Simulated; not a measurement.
Cd2SeS:

```
CELL_PARAMETERS angstrom
4.29765 0.00000 0.00000
-2.14883 3.72188 0.00000
0.00000 0.00000 7.00787
ATOMIC_POSITIONS crystal
Cd 0.33333 0.66667 0.00964
Cd 0.00000 0.00000 0.49023
Se 0.33333 0.66667 0.62575
S 0.00000 0.00000 0.12238
```

The cell comes from a database or a generator and needn't be the stable form of this composition.

Base run:

- Program: an electronic-structure code
- Functional: PBEsol
- Potentials or basis: all-electron LAPW, scalar-relativistic
- Cutoff: 246 eV (chosen from the basis error)
- Basis error allowed: 0.002 eV/atom
- k mesh: 7 × 7 × 4
- Occupations: fermi-dirac, width 0.05 eV
- Spin: no spin polarisation

Its results: band gap on the k mesh 0.56 eV, direct; pressure -2.9 GPa; largest force 0.031 eV/Å.

Problem. After a change of settings the same cell gave: band gap on the k mesh 1.15 eV, direct; pressure -1.7 GPa; largest force 0.025 eV/Å. Which change was it?
A. functional from PBEsol to LDA
B. functional from PBEsol to PBE
C. functional from PBEsol to r2SCAN

Solution. C.

r2SCAN gives the wider gap, since meta-GGAs in the generalised Kohn-Sham scheme recover part of the derivative discontinuity.

Wall times with 4 atoms in the input: LDA band structure, 28 s; PBEsol band structure, 30 s; PBE band structure, 33 s; r2SCAN band structure, 37 s. They ran on 2 threads of Intel Xeon Platinum 8488C (Sapphire Rapids). This isn't a like-for-like benchmark. The hosts were shared, and the program was a development build.
